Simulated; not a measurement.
## Sr4Br6O: ⁸¹Br nuclear quadrupole resonance

Cell: a computed structure from the Materials Project (it need not be an observed phase), atoms as given.

```xyz
22
Lattice="9.9088 0.0000 0.0000 -4.9544 8.5813 0.0000 0.0000 0.0000 7.6041" Properties=species:S:1:pos:R:3 pbc="T T T"
Sr    1.9721    6.8594    3.7860
Sr   -1.9721    6.8594    3.7860
Sr    0.0000    5.7209    0.6450
Sr    4.9544    5.1376    7.5881
Sr    6.9265    1.7218    7.5881
Sr    2.9823    1.7218    7.5881
Sr    4.9544    2.8604    4.4470
Sr    0.0000    3.4437    3.7860
Br   -1.9656    4.5860    6.0333
Br    6.9200    3.9953    2.2313
Br    0.0000    7.9906    6.0333
Br    4.9544    6.2031    4.6601
Br    7.8492    1.1891    4.6601
Br    2.8948    7.3922    0.8581
Br    2.9888    3.9953    2.2313
Br    1.9656    4.5860    6.0333
Br   -2.8948    7.3922    0.8581
Br    2.0596    1.1891    4.6601
Br    4.9544    0.5907    2.2313
Br    0.0000    2.3782    0.8581
O     4.9544    2.8604    6.8283
O     0.0000    5.7209    3.0262
```

Sites (sets of like atoms) are named by element and the number of their first atom in this list.

Method: Kohn–Sham DFT, PBE, plane waves and PAW, scalar-relativistic, 420 eV cutoff, Γ-centred 3×3×3 k-points, Fermi–Dirac smearing 0.02 eV.

⁸¹Br: I = 3/2, Q = 257.9 mb (year-2017 value). Static lattice, zero field.

Sites with a gradient: Br9 (atoms 9, 10, 11, 15, 16, 19; 6 Sr at 3.17–3.80 Å); Br12 (atoms 12, 13, 14, 17, 18, 20; 4 Sr at 3.12–3.35 Å).

Problem. The simulated spectrum has lines at 13.0, 17.2 MHz. Sort them into the sets that belong together, and say which site each set most likely comes from.

Solution. For I = 3/2 there is one line, ν = (|C_Q|/2)(1 + η²/3)^½. Br9: 17.2 MHz (|C_Q| = 33.3 MHz, η = 0.44). Br12: 13.0 MHz (|C_Q| = 25.7 MHz, η = 0.19).

The sites follow from the calculation. Like point charges on the first shell alone (each adding as 1/d³) would put Br12 above Br9: the covalent part of each bond and the atoms beyond the first shell count as well.

Without spin–orbit coupling (the program notes it for Sr) the gradients can shift by some per cent, and by up to a factor of two, as the program warns.

A run of the calculation behind this (22 atoms in its input) took 38 s on one thread of Intel Xeon 6975P-C (Granite Rapids). Command: `dft run input.yaml --threads 1 --pin off --max-ram 2560MiB --backend cpu --events-out ev --progress --plain --runs-dir out`. The host was shared, so the time is rough. The program was a development build.
